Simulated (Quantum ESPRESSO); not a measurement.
# HfTe2 (P-3m1) in Quantum ESPRESSO: reference runs

Aim: a first look at HfTe2 with PBE, on the cell as given and on a disturbed one.

Everything below comes from runs of Quantum ESPRESSO 7.5. Logs are shortened: lines on timing, memory, paths and dates and some standing lists are left out, and cuts for length are marked.

## Step 1: The crystal as given

Symmetry: P-3m1, No. 164, trigonal system. Conventional cell: a = 3.992 Å, b = 3.992 Å, c = 7.032 Å, α = 90.00°, β = 90.00°, γ = 120.00°. Hf (site symmetry -3m) has 6 Te at 2.89 Å as nearest neighbours. Te (site symmetry 3m) is surrounded by 3 Hf at 2.89 Å.

The cell is a database's computed one.

## Step 2: Single point, PBE

pw.in reads:

```
&CONTROL
  calculation = 'scf'
  prefix = 'pwscf'
  outdir = './tmp'
  pseudo_dir = './pseudo'
  tprnfor = .true.
  tstress = .true.
  disk_io = 'low'
/
&SYSTEM
  ibrav = 0
  nat = 3
  ntyp = 2
  ecutwfc = 60
  ecutrho = 440
  nbnd = 19
  occupations = 'smearing'
  smearing = 'fd'
  degauss = 0.00367493
/
&ELECTRONS
  conv_thr = 6d-10
  electron_maxstep = 120
  mixing_beta = 0.5
/
ATOMIC_SPECIES
Hf   178.4900 Hf-sp.oncvpsp.upf
Te   127.6000 Te_pbe_v1.uspp.F.UPF
CELL_PARAMETERS angstrom
   3.9924001523    0.0000000000    0.0000000000
  -1.9962000762    3.4575199540    0.0000000000
   0.0000000000    0.0000000000    7.0323627100
ATOMIC_POSITIONS crystal
Hf     0.0000000000    0.0000000000    0.0000000000
Te     0.6666666667    0.3333333333    0.7526993500
Te     0.3333333333    0.6666666667    0.2473006500
K_POINTS automatic
8 8 4 0 0 0
```

pp_density.in reads:

```
&INPUTPP
  prefix = 'pwscf'
  outdir = './tmp'
  filplot = 'density.dat'
  plot_num = 0
/
&PLOT
  nfile = 1
  filepp(1) = 'density.dat'
  iflag = 3
  output_format = 6
  fileout = 'density.cube'
/
```

pp_potential.in reads:

```
&INPUTPP
  prefix = 'pwscf'
  outdir = './tmp'
  filplot = 'potential.dat'
  plot_num = 11
/
&PLOT
  nfile = 1
  filepp(1) = 'potential.dat'
  iflag = 3
  output_format = 6
  fileout = 'potential.cube'
/
```

Potentials or basis: SSSP 1.3 efficiency PBE.

Command:

```console
$ OMP_NUM_THREADS=1 pw.x -in pw.in > pw.out
$ OMP_NUM_THREADS=1 pp.x -in pp_density.in > pp_density.out
$ OMP_NUM_THREADS=1 pp.x -in pp_potential.in > pp_potential.out
```

pw.out:

```text
This program is part of the open-source Quantum ESPRESSO suite
     for quantum simulation of materials; please cite
[... 6 lines left out ...]
     using ibrav=0 with symmetry is DISCOURAGED, use correct ibrav instead

     Subspace diagonalization in iterative solution of the eigenvalue problem:
     a serial algorithm will be used

     G-vector sticks info
     --------------------
     sticks:   dense  smooth     PW     G-vecs:    dense   smooth      PW
     Sum        1735     955    265               101999    41147    6323

     Using Slab Decomposition

     bravais-lattice index     =            0
     lattice parameter (alat)  =       7.5445  a.u.
     unit-cell volume          =     655.0834 (a.u.)^3
     number of atoms/cell      =            3
     number of atomic types    =            2
     number of electrons       =        24.00
     number of Kohn-Sham states=           19
     kinetic-energy cutoff     =      60.0000  Ry
     charge density cutoff     =     440.0000  Ry
     scf convergence threshold =      6.0E-10
     mixing beta               =       0.5000
     number of iterations used =            8  plain     mixing
     Exchange-correlation= SLA  PW   PBE  PBE
                           (   1   4   3   4   0   0   0)

     celldm(1)=   7.544543  celldm(2)=   0.000000  celldm(3)=   0.000000
     celldm(4)=   0.000000  celldm(5)=   0.000000  celldm(6)=   0.000000

     crystal axes: (cart. coord. in units of alat)
               a(1) = (   1.000000   0.000000   0.000000 )
               a(2) = (  -0.500000   0.866025   0.000000 )
               a(3) = (   0.000000   0.000000   1.761437 )

     reciprocal axes: (cart. coord. in units 2 pi/alat)
               b(1) = (  1.000000  0.577350 -0.000000 )
               b(2) = (  0.000000  1.154701  0.000000 )
               b(3) = (  0.000000 -0.000000  0.567718 )

     PseudoPot. # 1 for Hf read from file:
     Hf-sp.oncvpsp.upf
     Pseudo is Norm-conserving + core correction, Zval = 12.0
     Generated using ONCVPSP code by D. R. Hamann
     Using radial grid of 1656 points,  8 beta functions with:
                l(1) =   0
                l(2) =   0
                l(3) =   1
                l(4) =   1
                l(5) =   2
                l(6) =   2
                l(7) =   3
                l(8) =   3

     PseudoPot. # 2 for Te read from file:
     Te_pbe_v1.uspp.F.UPF
     Pseudo is Ultrasoft + core correction, Zval =  6.0
     Generated by new atomic code, or converted to UPF format
     Using radial grid of  891 points,  5 beta functions with:
                l(1) =   0
                l(2) =   0
                l(3) =   1
                l(4) =   1
                l(5) =   2
     Q(r) pseudized with  6 coefficients,  rinner =    1.800   1.800   1.800
                                                       1.800   1.800

     atomic species   valence    mass     pseudopotential
     Hf               12.00   178.49000     Hf( 1.00)
     Te                6.00   127.60000     Te( 1.00)

     12 Sym. Ops., with inversion, found

   Cartesian axes

     site n.     atom                  positions (alat units)
         1        Hf     tau(   1) = (   0.0000000   0.0000000   0.0000000  )
         2        Te     tau(   2) = (   0.5000000   0.2886751   1.3258327  )
         3        Te     tau(   3) = (  -0.0000000   0.5773503   0.4356046  )

     number of k points=    35  Fermi-Dirac smearing, width (Ry)=  0.0037
                       cart. coord. in units 2pi/alat
        k(    1) = (   0.0000000   0.0000000   0.0000000), wk =   0.0078125
        k(    2) = (   0.0000000   0.0000000   0.1419295), wk =   0.0156250
        k(    3) = (   0.0000000   0.0000000  -0.2838591), wk =   0.0078125
        k(    4) = (   0.0000000   0.1443376   0.0000000), wk =   0.0468750
        k(    5) = (   0.0000000   0.1443376   0.1419295), wk =   0.0468750
        k(    6) = (   0.0000000   0.1443376  -0.2838591), wk =   0.0468750
[... 27 lines left out ...]
        k(   34) = (  -0.1250000   0.3608439  -0.1419295), wk =   0.0937500
        k(   35) = (  -0.1250000   0.5051815  -0.1419295), wk =   0.0937500

     Dense  grid:   101999 G-vectors     FFT dimensions: (  54,  54,  90)

     Smooth grid:    41147 G-vectors     FFT dimensions: (  40,  40,  72)

     Initial potential from superposition of free atoms

     starting charge      23.9977, renormalised to      24.0000
     Starting wfcs are   18 randomized atomic wfcs +    1 random wfcs

     Self-consistent Calculation

     iteration #  1     ecut=    60.00 Ry     beta= 0.50
     Davidson diagonalization with overlap
     ethr =  1.00E-02,  avg # of iterations =  4.9

     Threshold (ethr) on eigenvalues was too large:
     Diagonalizing with lowered threshold

     Davidson diagonalization with overlap
     ethr =  3.38E-04,  avg # of iterations =  2.5

     total energy              =    -165.99267305 Ry
     estimated scf accuracy    <       0.08083536 Ry
[... 57 lines left out ...]
     iteration # 10     ecut=    60.00 Ry     beta= 0.50
     Davidson diagonalization with overlap
     ethr =  2.01E-11,  avg # of iterations =  1.1

     End of self-consistent calculation

          k = 0.0000 0.0000 0.0000 (  5145 PWs)   bands (ev):

   -55.9620 -24.5298 -24.5287 -24.5287  -5.0013  -3.7262   2.1229   4.8691
     4.8691   6.8298   7.3595   7.3595   7.9474   7.9725   7.9725  11.0353
    11.0353  11.2030  11.4083
[... 63 lines left out ...]
   -55.9607 -24.5825 -24.5413 -24.5185  -3.8309  -3.5818   2.4718   3.2256
     4.5655   4.8240   5.5696   6.0092   7.1340   9.3807   9.5142  10.9232
    11.0181  11.2230  11.7644

          k = 0.0000-0.5774 0.0000 (  5130 PWs)   bands (ev):

   -55.9605 -24.5916 -24.5435 -24.5166  -3.6284  -3.4818   2.0635   3.6126
     4.4531   4.7292   4.8610   5.7901   7.1894   9.4561   9.4619  10.4542
    11.6703  11.7138  13.0024

          k = 0.0000-0.5774 0.1419 (  5136 PWs)   bands (ev):

   -55.9605 -24.5916 -24.5435 -24.5166  -3.6725  -3.4284   2.0286   3.3424
     4.4463   4.7933   5.2588   5.9064   7.1339   9.4580   9.4601  10.4250
    11.3422  11.7287  12.1716

          k = 0.0000-0.5774-0.2839 (  5152 PWs)   bands (ev):

   -55.9605 -24.5916 -24.5435 -24.5166  -3.7024  -3.3891   1.9929   3.1581
     4.4878   4.7365   5.7200   6.0142   7.0026   9.4579   9.4732  10.7979
    10.9388  11.0798  12.2705

          k = 0.1250 0.2165 0.0000 (  5133 PWs)   bands (ev):
[... 103 lines left out ...]
   -55.9607 -24.5825 -24.5413 -24.5185  -3.8186  -3.6020   2.6089   3.3776
     4.4510   4.9014   5.0429   5.8723   7.2786   9.3580   9.3749  10.9241
    11.3468  12.1402  12.5409

          k =-0.1250 0.3608-0.1419 (  5147 PWs)   bands (ev):

   -55.9609 -24.5727 -24.5431 -24.5199  -4.0021  -3.6176   3.1626   3.3399
     4.2495   4.7935   5.2409   5.6159   8.0521   8.6964   9.5545  10.4582
    11.5797  12.4321  13.1952

          k =-0.1250 0.5052-0.1419 (  5141 PWs)   bands (ev):

   -55.9605 -24.5866 -24.5485 -24.5166  -3.6058  -3.5121   2.3356   3.3737
     4.5108   4.6612   4.9550   5.2004   7.8783   9.2056   9.4662  10.5583
    11.1364  12.4141  12.6527

     the Fermi energy is     7.0818 ev

!    total energy              =    -166.01082651 Ry
     estimated scf accuracy    <          6.1E-11 Ry
     smearing contrib. (-TS)   =      -0.00044000 Ry
     internal energy E=F+TS    =    -166.01038651 Ry

     The total energy is F=E-TS. E is the sum of the following terms:
     one-electron contribution =     -62.30838566 Ry
     hartree contribution      =      37.52765173 Ry
     xc contribution           =     -57.39717909 Ry
     ewald contribution        =     -83.83247349 Ry

     convergence has been achieved in  10 iterations

     Forces acting on atoms (cartesian axes, Ry/au):

     atom    1 type  1   force =     0.00000000    0.00000000    0.00000000
     atom    2 type  2   force =    -0.00000000   -0.00000000   -0.00884092
     atom    3 type  2   force =     0.00000000    0.00000000    0.00884092

     Total force =     0.012503     Total SCF correction =     0.000002

     Computing stress (Cartesian axis) and pressure

          total   stress  (Ry/bohr**3)                   (kbar)     P=        6.79
   0.00001940   0.00000000   0.00000000            2.85        0.00        0.00
   0.00000000   0.00001940   0.00000000            0.00        2.85        0.00
   0.00000000   0.00000000   0.00009962            0.00        0.00       14.65

=------------------------------------------------------------------------------=
   JOB DONE.
=------------------------------------------------------------------------------=
```

pp_density.out:

```text
This program is part of the open-source Quantum ESPRESSO suite
     for quantum simulation of materials; please cite
         "P. Giannozzi et al., J. Phys.:Condens. Matter 21 395502 (2009);
         "P. Giannozzi et al., J. Phys.:Condens. Matter 29 465901 (2017);
         "P. Giannozzi et al., J. Chem. Phys. 152 154105 (2020);
     in publications or presentations arising from this work. More details at

     IMPORTANT: XC functional enforced from input :
     Exchange-correlation= PBE
                           (   1   4   3   4   0   0   0)
     Any further DFT definition will be discarded
     Please, verify this is what you really want

     G-vector sticks info
     --------------------
     sticks:   dense  smooth     PW     G-vecs:    dense   smooth      PW
     Sum        1735     955    265               101999    41147    6323

     Using Slab Decomposition

     Calling punch_plot, plot_num =   0
     Writing data to file  density.dat
     Reading data from file  density.dat

     Writing data to be plotted to file density.cube
     Plot Type: 3D                     Output format: Gaussian cube

=------------------------------------------------------------------------------=
   JOB DONE.
=------------------------------------------------------------------------------=
```

pp_potential.out:

```text
This program is part of the open-source Quantum ESPRESSO suite
     for quantum simulation of materials; please cite
         "P. Giannozzi et al., J. Phys.:Condens. Matter 21 395502 (2009);
         "P. Giannozzi et al., J. Phys.:Condens. Matter 29 465901 (2017);
         "P. Giannozzi et al., J. Chem. Phys. 152 154105 (2020);
     in publications or presentations arising from this work. More details at

     IMPORTANT: XC functional enforced from input :
     Exchange-correlation= PBE
                           (   1   4   3   4   0   0   0)
     Any further DFT definition will be discarded
     Please, verify this is what you really want

     G-vector sticks info
     --------------------
     sticks:   dense  smooth     PW     G-vecs:    dense   smooth      PW
     Sum        1735     955    265               101999    41147    6323

     Using Slab Decomposition

     Calling punch_plot, plot_num =  11
     Writing data to file  potential.dat
     Reading data from file  potential.dat

     Writing data to be plotted to file potential.cube
     Plot Type: 3D                     Output format: Gaussian cube

=------------------------------------------------------------------------------=
   JOB DONE.
=------------------------------------------------------------------------------=
```

Wall time 41 s (1 thread of AMD EPYC 9R45 (Zen 5), shared host); peak memory 0.37 GiB.

What came out:

| Quantity | Value |
| --- | --- |
| Free energy | -2258.6924 eV |
| Pressure | 0.7 GPa |
| Largest force | 0.227 eV/Å |
| Band gap on the k mesh | none (metal or under the smearing width) |

Forces on the atoms (eV/Å):
```
Hf   0.000  0.000  0.000
Te   0.000  0.000 -0.227
Te   0.000  0.000  0.227
```

Stress tensor (GPa, compression positive):
```
0.29 0.00 0.00
0.00 0.29 0.00
0.00 0.00 1.47
```

Levels at points of the mesh, in eV from the Fermi level:
```tsv
k point	band 8	band 9	band 10	band 11	band 12	band 13	band 14	band 15	band 16	band 17
(0.00, 0.00, 0.00)	-2.21	-2.21	-0.25	0.28	0.28	0.87	0.89	0.89	3.95	3.95
(0.00, 0.00, -0.50)	-2.22	-2.18	-2.18	0.15	0.15	0.87	0.87	1.34	4.30	4.30
(0.00, -0.50, 0.00)	-3.47	-2.63	-2.35	-2.22	-1.29	0.11	2.37	2.38	3.37	4.59
(0.00, -0.50, -0.50)	-3.92	-2.59	-2.35	-1.36	-1.07	-0.08	2.38	2.39	3.72	3.86
```

Caveat: this functional lacks dispersion, which binds the layers, so the pressure and a relaxed spacing across them are unreliable.

## Step 3: Single point, PBE (atoms moved at random, drawn with an rms of 0.05 Å)

Changes to pw.in since step 2:

```diff
@@ -7,3 +7,3 @@
   tstress = .true.
-  disk_io = 'low'
+  disk_io = 'nowf'
 /
@@ -33,5 +33,5 @@
 ATOMIC_POSITIONS crystal
-Hf     0.0000000000    0.0000000000    0.0000000000
-Te     0.6666666667    0.3333333333    0.7526993500
-Te     0.3333333333    0.6666666667    0.2473006500
+Hf     0.0005530000    0.0053640000    0.0027710000
+Te     0.6697710000    0.3422280000    0.7454500000
+Te     0.3234780000    0.6718020000    0.2481980000
 K_POINTS automatic
```

Potentials or basis: SSSP 1.3 efficiency PBE.

Command:

```console
$ OMP_NUM_THREADS=1 pw.x -in pw.in > pw.out
```

Wall time 2 min (1 thread of AMD EPYC 9R45 (Zen 5), shared host); peak memory 0.5 GiB.

It converged, with:

| Item | Value |
| --- | --- |
| Free energy | -2258.6843 eV |
| Pressure | -0.2 GPa |
| Largest force | 0.495 eV/Å |
| Band gap on the k mesh | none (metal or under the smearing width) |

Forces in eV/Å, atoms in the order of the input:
```
Hf  -0.086  0.020 -0.487
Te  -0.067 -0.034  0.271
Te   0.153  0.014  0.216
```

Stress tensor (GPa, compression positive):
```
-0.44 -0.24  0.61
-0.24 -0.35  0.14
 0.61  0.14  0.05
```

Levels at points of the mesh, in eV from the Fermi level:
```csv
k point,band 9,band 10,band 11,band 12,band 13,band 14,band 15,band 16
"(0.00, 0.00, 0.00)",-2.10,-0.25,0.30,0.33,0.85,0.91,0.95,3.78
"(0.00, 0.00, -0.50)",-2.09,-2.06,0.17,0.18,0.89,0.93,1.33,4.17
"(0.00, -0.50, 0.00)",-2.61,-2.38,-2.15,-1.23,0.10,2.40,2.42,3.29
"(0.00, -0.50, -0.50)",-2.59,-2.28,-1.35,-0.99,-0.09,2.40,2.44,3.63
"(0.50, -0.50, 0.00)",-2.59,-2.40,-2.13,-1.24,0.09,2.39,2.41,3.28
"(-0.50, 0.00, 0.00)",-2.67,-2.33,-2.19,-1.23,0.11,2.41,2.44,3.29
"(0.50, -0.50, -0.50)",-2.59,-2.27,-1.36,-0.99,-0.10,2.39,2.43,3.65
"(-0.50, 0.00, -0.50)",-2.57,-2.32,-1.31,-0.99,-0.06,2.41,2.45,3.60
```

The run has no spin-orbit coupling, so splittings on Hf, Te are missing.
